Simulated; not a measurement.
## A series in volume per atom on ZrRu

Periodic Kohn-Sham DFT of a crystal at fixed atoms; pressure and stress are positive in compression; the energy is the free energy less that of spherical unpolarised free atoms; site moments are those in the method's own spheres, positive along +z. The results are calculated, by an electronic-structure code.

Cell of the first row (space group Pm-3m, No. 221):
```
cell vectors (Å)
   3.1837     0.0000     0.0000
   0.0000     3.1837     0.0000
   0.0000     0.0000     3.1837
atoms (fractions of the cell vectors)
Zr  0.50000  0.50000  0.50000
Ru  0.00000  0.00000  0.00000
```

Settings of every row: method frozen-core PAW; functional PBEsol; relativity scalar; k mesh 13x13x13; filling fermi-dirac; smearing width 0.08 eV; wave cutoff 420 eV; paw set soft_2.

Atom start moment: 0 on all atoms.

Limits: PAW files made with PBE.

```
row  volume per atom (Å³)  pressure (GPa)
  1                16.134           9.947
  2                16.478           5.117
  3                16.821           0.763
  4                16.992          -1.249
  5                17.164          -3.159
  6                17.336           -4.97
  7                17.507          -6.689
  8                17.851               ?
  9                18.194         -12.718
```

Question: what pressure should row 8 give?

Worked fit of pressure. Take u = (V_r/V)^(2/3) − 1 with V_r = 17.078 Å³ an atom, which is twice the finite (Eulerian) strain; such expansions in the strain, on which the Birch-Murnaghan equation of state is built, carry the rest volume and the bulk modulus. The shown rows have u = 0.03864, 0.02413, 0.01016, 0.00337, -0.00334, -0.00995, -0.0164, -0.04132. Least squares give pressure = −2.2128 + 285.446 × u + 756.33 × u² GPa; a straight line predicts inner rows, each left out in turn, worse (root mean square 0.36 against 0.0058 GPa). The rows lie off it by 0.001, 0.002, -0.002, -0.007, -0.001, 0.008, 0.002, -0.002 (root mean square 0.004 GPa). The pressure vanishes at u = 0.0076, or V = 16.89 Å³ an atom, and there the bulk modulus at fixed shape and fractions is B = −V dP/dV = (2/3)(1 + u) dP/du = 199 GPa. The withheld row has u = -0.02908, so the fit gives −2.2128 + 285.446 × (-0.02908) + 756.33 × (-0.02908)² = -9.874 GPa.

The calculation gave -9.864 GPa. The fit lies 0.010 GPa (0.044 % of the column's range) below it; its largest miss of a shown row is 0.008 GPa.

Run times: 9 timed runs behind this (inputs of 2 atoms) needed 4 to 10 s of wall time each (median 5.6 s), on one thread of Intel Xeon 6975P-C (Granite Rapids) or Intel Xeon Platinum 8488C (Sapphire Rapids). Launch command: `dft run input.yaml --threads 1 --pin off --max-ram 3072MiB --backend cpu --events-out ev --progress --plain --runs-dir out`. The hosts were shared, and the program was a development build.
